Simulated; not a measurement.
# SiO2: frozen normal mode

Method: DFT r2SCAN, scalar-relativistic, plane waves, PAW. The runs took a 500 eV cutoff, a Γ-centred 6×6×6 mesh and Gaussian smearing (0.05 eV). No spin polarisation. Energies are free energies at this smearing, counted from the undisturbed cell; pressure is positive in compression.

Reference structure (relaxed at this level; this form isn't the usual structure):

```yaml
crystal:
  lattice:
    - [-2.47324, 2.47324, 3.65636]
    - [2.47324, -2.47324, 3.65636]
    - [2.47324, 2.47324, -3.65636]
  atoms:
    - { symbol: Si, position: [0.00000, 0.00000, 0.00000] }
    - { symbol: Si, position: [0.75000, 0.25000, 0.50000] }
    - { symbol: O, position: [0.97317, 0.62500, 0.84817] }
    - { symbol: O, position: [0.37500, 0.22317, 0.34817] }
    - { symbol: O, position: [0.77683, 0.12500, 0.15183] }
    - { symbol: O, position: [0.87500, 0.02683, 0.65183] }
```

A zone-centre mode of this cell is frozen in: each atom moves by x times its row below, so x is the largest displacement.
```
atom ux uy uz
 Si1   0.045   0.098   0.000
 Si2   0.065  -0.086   0.000
  O3  -0.581   0.054   0.812
  O4   0.484  -0.065   0.091
  O5  -0.581   0.054  -0.812
  O6   0.484  -0.065  -0.091
```

```tsv
x (Å)	ΔE (meV/cell)	force along the mode (eV/Å)	pressure (GPa)	gap on the mesh (eV)
-0.2000	71.6	0.82	-1.9	6.22
-0.1000	15.9	0.33	-0.5	6.47
0.0000	0.0	0.00	0.0	6.56
0.0500	3.8	-0.16	-0.1	6.54
0.0750	?	?	-0.3	6.52
0.1250	25.4	-0.43	-0.8	6.41
0.1500	37.7	?	?	6.35
0.1750	52.9	-0.68	-1.5	6.29
```

By symmetry 0.2000 repeats -0.2000, -0.1500 repeats 0.1500, 0.1000 repeats -0.1000, -0.0500 repeats 0.0500 in energy, with the opposite slope along the path.

Q: Give the withheld values.

A: ΔE (meV/cell) at x (Å) = 0.0750: 8.8; force along the mode (eV/Å) at x (Å) = 0.0750: -0.24; force along the mode (eV/Å) at x (Å) = 0.1500: -0.55; pressure (GPa) at x (Å) = 0.1500: -1.1.

Run times: 9 of the runs behind this (r2SCAN single point; inputs of 6 atoms) needed 20 to 28 s of wall time each (median 21 s), on 1 to 2 threads of various AMD EPYC, Arm Neoverse and Intel Xeon processors. Launch command of the longest: `dft run input.yaml --threads 2 --pin off --max-ram 5120MiB --backend cpu --events-out ev --progress --plain --runs-dir out`. The hosts were shared, and the program was a development build.
